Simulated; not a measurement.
The system is SnS2 (Berndtite-2T).

```xyz
3
Lattice="3.6390 0.0000 0.0000 -1.8195 3.1515 0.0000 0.0000 0.0000 5.8680" Properties=species:S:1:pos:R:3 pbc="T T T"
Sn    0.0000    0.0000    0.0000
S     1.8195    1.0505    4.4010
S     0.0000    2.1010    1.4670
```

| Property | Result |
| --- | --- |
| Program | unnamed code |
| Task | relaxation of cell and atoms |
| Functional | PBE |
| Dispersion | D4 |
| Potentials or basis | all-electron LAPW, scalar-relativistic |
| Basis error allowed | 0.002 eV/atom |
| k mesh | 8 × 8 × 5 |
| Occupations | fermi-dirac, width 0.05 eV |
| Spin | no spin polarisation |

At the start: volume 22.43 Å³/atom.

How do energy, volume and symmetry change on relaxing?

Over 5 steps the energy falls by 3.3 meV/atom and the volume is 22.55 Å³/atom (+0.5 %); space group P-3m1 (No. 164, to 0.05 Å).

Step by step:
```csv
step,energy change (eV),largest force (eV/Å),volume (Å³)
1,0.0000,0.2558,67.30
2,-0.0058,0.2075,67.85
3,-0.0093,0.0167,68.23
4,-0.0099,0.0024,67.66
5,-0.0099,0.0025,67.66
```

Final structure:
```xyz
3
Lattice="3.6680 0.0000 0.0000 -1.8340 3.1765 0.0000 0.0000 0.0000 5.8066" Properties=species:S:1:pos:R:3 pbc="T T T"
Sn    0.0000    0.0000    0.0000
S     1.8340    1.0588    4.3285
S     0.0000    2.1177    1.4781
```

Cost: the PBE+D4 cell relaxation behind this (3 atoms in its input) took 24 s of wall time on 2 threads of Arm Neoverse V1, with a peak memory of 0.36 GiB. Command: `dft run input.yaml --threads 2 --pin off --max-ram 6144MiB --backend cpu --events-out ev --progress --plain --runs-dir out`. The host was shared, and the program was a development build.
